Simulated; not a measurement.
# Run times of several calculations on Sr3AlO4F

Cell: 18 atoms, space group I4/mcm, a = 7.421 Å, b = 7.421 Å, c = 7.421 Å, α = 125.15°, β = 125.15°, γ = 81.28°.

All runs are DFT with the program on 1 thread of Arm Neoverse V1 (aarch64; 8 cores open to the job, memory cap 2.5 GiB, no GPU), a shared host.

Problem. Rank the runs by wall time, shortest first.
A. single point, r2SCAN, 500 eV, 4×4×4 k-points, smearing 0.02 eV
B. single point, PBE with spin–orbit coupling, 420 eV, 4×4×4 k-points, smearing 0.02 eV
C. single point, PBE, 420 eV, 4×4×4 k-points, smearing 0.02 eV

Solution. C (34 s, 0.63 GiB), A (75 s, 1.6 GiB), B (5.4 min, 1.4 GiB).
